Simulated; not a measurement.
# MgO: from supercell energies to defect levels (Li on the Mg site)

Level of theory: DFT PBE, scalar-relativistic, plane waves, PAW. Settings: 420 eV cutoff, 2×2×2 k-mesh, Gaussian smearing of 0.01 eV, collinear spin in charge 0 alone.

Host crystal, relaxed:

```
Mg O
1.0
     0.00000    2.12679    2.12679
     2.12679    0.00000    2.12679
     2.12679    2.12679    0.00000
Mg O
1 1
Cartesian
  0.0000 0.0000 0.0000
  2.1268 2.1268 2.1268
```

The Li on the Mg site was set at (0.000, 0.000, 0.000) of the host cell, in a supercell of 54 sites (519 Å³), relaxed at fixed cell in each charge q, from a start with the atoms near it displaced at random. The host's Kohn–Sham gap is 4.46 eV and its static dielectric constant 11.2 (mean). For each charge: the supercell's free energy over the neutral one with q electrons exchanged at the valence band top, F(q) − F(0) + qE_v; the image-charge term; and the term that aligns the potential far from the defect with the host's.

```json
{"q": "0", "F(q) − F(0) + qE_v (eV)": "0.000", "image charge (eV)": "0.000", "alignment (eV)": "0.000"}
{"q": "-1", "F(q) − F(0) + qE_v (eV)": "-0.215", "image charge (eV)": "0.231", "alignment (eV)": "0.196"}
```

Q: Add the terms and find the levels between neighbouring charges, ε(q/q′) = [A(q′) − A(q)]/(q − q′), with and without the two corrections.

A: A(q): 0.000 eV for 0, 0.212 eV for -1.
```json
{"level": "(0/-1)", "corrected (eV over E_v)": "0.21", "uncorrected (eV)": "-0.21"}
```

As a check, a point charge in a simple cubic cell of this volume has q²αe²/(2εL) = 0.227 q² eV (e² = 14.40 eV Å, α = 2.837, L = 8.04 Å); the shape of the real cell can change it somewhat. The term grows as q², so it pushes donor levels down and acceptor levels up. The program doubts the alignment for q = -1, so levels beside it are uncertain by about that term.

Q: Which of these charges is lowest with the Fermi level at the valence band top, at mid-gap and at the conduction band bottom?

A: The line A(q) + qE_F that lies lowest gives the charge: 0 at E_F = 0.00 eV, -1 at E_F = 2.23 eV, -1 at E_F = 4.46 eV. In charge 0 the cell has partly filled levels, from a carrier spread over the host's bands, a defect level that the small cell broadens into a band, or a degenerate defect level, so the levels beside it are doubtful. Charges beyond those computed could lie lower near the band edges.

Q: The neutral defect forms at 3.26 eV with atoms taken from and returned to the elements. What are the formation energies at those three Fermi levels, and what share of sites would hold the defect at 1200 K with E_F at mid-gap, if the host still stood at that temperature?

A: E_f = E_f(0) + A(q) + qE_F = 3.26, 1.24, -0.99 eV. In the dilute limit the share is exp(−E_f/k_BT) = exp(−1.244/0.1034) = 6.0×10⁻⁶, leaving out degeneracy and vibrational entropy. A negative value marks a Fermi level that can't be reached at these chemical potentials: the defect would form first and pull it back. Both elements stand at their elemental potentials, a limit that the host or competing compounds often put out of reach. The small cell and the narrow Kohn–Sham gap leave errors of tenths of an eV or more, which change the share by orders of magnitude.

Cost: 3 runs of about 8.1 core-minutes in all, on AMD EPYC 9R45 (Zen 5) (shared hosts).